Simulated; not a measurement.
SrGaSiH (started from an entry of an open crystallographic database) with hydrogen sites as listed, relaxed with r2SCAN, was run in a plane-wave code under altered settings. All numbers are computed, without spin polarisation but where a row says otherwise.

```
CELL_PARAMETERS angstrom
4.16632 0.00000 0.00000
-2.08316 3.60814 0.00000
0.00000 0.00000 4.97856
ATOMIC_POSITIONS crystal
Sr 0.00000 0.00000 0.99988
Ga 0.66667 0.33333 0.55004
Si 0.33333 0.66667 0.44753
H 0.66667 0.33333 0.89945
```

The base run's other keys:
```yaml
kpoints:
  mp_grid: { grid: [6, 6, 2] }
hamiltonian:
  xc: hse06
scf:
  occupations: { method: fixed }
  n_extra_bands: 5
```

It takes 16 iterations with 1427 plane waves at 420 eV and 14 k points, and leaves a mean stress of +0.31 GPa. The gap over this mesh is 0.939 eV. It ran on 4 threads of Arm Neoverse V1, with other jobs on the host.

Outcomes, with energy and stress as changes against the base:

| setting | outcome | ΔF (meV/atom) | Δ mean stress (GPa) | gap on the mesh (eV) | iterations | wall time |
| --- | --- | --- | --- | --- | --- | --- |
| PBE hybrid, exx coeff 0.75, omega 0.3 1/Å | converged | – | -0.9 | 1.624 | 25 | 21 s |
| PBE hybrid, exx coeff 0.35, omega 0.2078 1/Å | converged | – | -0.3 | 1.149 | 19 | 18 s |
| kpoints.mp_grid.shift: [0, 0, 0.5] | converged | +2.7 | 0.0 | 1.688 | 17 | 16 s |
| hamiltonian.dispersion: d3bj | converged | -343 | -3.0 | 0.939 | 16 | 16 s |

A dash marks a value that wasn't obtained or can't be compared. Stress is positive in compression. The base took 16 s. The base's mesh is coarse for a hybrid, so its own values aren't converged.

- PBE hybrid, exx coeff 0.75, omega 0.3 1/Å. That is 75 % exact exchange, screened with ω = 0.3 1/Å, against HSE06's 25 % screened at 0.208 1/Å. The mean stress moves by -0.9 GPa and the gap on the mesh by +0.685 eV (to 1.624). Totals of different functionals aren't comparable.
- PBE hybrid, exx coeff 0.35, omega 0.2078 1/Å. That is 35 % exact exchange, screened with ω = 0.2078 1/Å, against HSE06's 25 % screened at 0.208 1/Å. The mean stress moves by -0.3 GPa and the gap on the mesh by +0.210 eV (to 1.149). Totals of different functionals aren't comparable. The program warns that on this mesh the truncation of the exchange isn't bounded, so part of the change can be an error of the mesh.
- kpoints.mp_grid.shift: [0, 0, 0.5]. The free energy moves by +2.7 meV an atom, the mean stress by 0.0 GPa (single components by up to 1.7) and the gap on the mesh by +0.748 eV (to 1.688). The gap changes mostly because other points are sampled; a mesh that misses a band edge overestimates it.
- hamiltonian.dispersion: d3bj. The free energy moves by -343 meV an atom, the mean stress by -3.0 GPa and the gap on the mesh by 0.000 eV (to 0.939). A pairwise correction adds to energy, forces and stress and leaves the bands alone.

The stress of a hybrid is loosely converged in these runs.

The meshes of the hybrids are coarse, so their gaps aren't converged to the digits shown.
